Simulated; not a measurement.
## Size and volume across substitutions in I

Level of theory: DFT PBE+D3(BJ), scalar-relativistic, plane waves, PAW. Run with 420 eV cutoff, 8×8×4 k-mesh, Gaussian smearing of 0.02 eV, no spin polarisation.

The relaxed crystal:

```cif
data_structure
_symmetry_space_group_name_H-M 'Cmce'
_symmetry_Int_Tables_number 64
_cell_length_a 7.3430
_cell_length_b 4.4821
_cell_length_c 9.6535
_cell_angle_alpha 90.000
_cell_angle_beta 90.000
_cell_angle_gamma 90.000
_cell_volume 317.72
loop_
_atom_site_label
_atom_site_type_symbol
_atom_site_symmetry_multiplicity
_atom_site_Wyckoff_symbol
_atom_site_fract_x
_atom_site_fract_y
_atom_site_fract_z
_atom_site_occupancy
I1 I 8 f 0.50000 0.67108 0.12240 1
```

The I site (4 of 4 atoms in the primitive cell) was filled with other elements, and cell and atoms were relaxed; all kept the space group, which the relaxation cannot lower (axis ratios that it leaves free still change). L is the cube root of the primitive cell's volume, r the tabulated covalent radius (Cordero; sp³ for C, low spin for Mn, Fe and Co). The settings named are the parent's; mesh and smearing follow each cell.

Spin-orbit coupling is left out, which matters for the bands and energies of heavy elements.

| element | r (Å) | V (Å³/atom) | L (Å) | gap (eV) | ΔH_f (eV/atom) |
| --- | --- | --- | --- | --- | --- |
| F | 0.57 | 17.04 | 4.085 | 2.96 | -0.043 |
| Cl | 1.02 | 27.17 | 4.772 | 2.20 | -0.181 |
| I | 1.39 | 39.71 | 5.416 | 0.83 | 0.000 |

Energies of formation count from the elements' standard states in the same functional (gases as molecules, bromine and mercury as crystals, carbon as graphite, phosphorus as black phosphorus), at zero temperature and without zero-point motion.

Gaps are Kohn–Sham gaps over the whole zone.

Problem. Estimate the volume per atom with Br (r = 1.20 Å) from a straight line of L against r. How good is the estimate?

Solution. Least squares gives L = 3.149 + 1.620 r (Å), with an rms miss of 0.020 Å, so L = 5.092 Å and V = L³/4 = 33.01 Å³/atom. The calculation gives 31.06 Å³/atom: the estimate is off by +6.3 % (0.102 Å in L), more than the line's rms miss. One radius scale is a crude guide here: covalent radii are averages over molecular and coordination compounds and ignore charge transfer, moments and the kind of bonding, which can differ among these elements. Br shares its group with F, Cl, I, so it has as many valence electrons, though the shells beneath differ.

Problem. And its gap and formation energy?

Solution. Br is gapped by 1.30 eV, with ΔH_f = 0.000 eV/atom, within the range of this series. That is zero within the method's error.

Cost: 5 runs of about 9.4 core-minutes in all, on Intel Xeon Platinum 8259CL (Skylake/Cascade Lake) (shared hosts).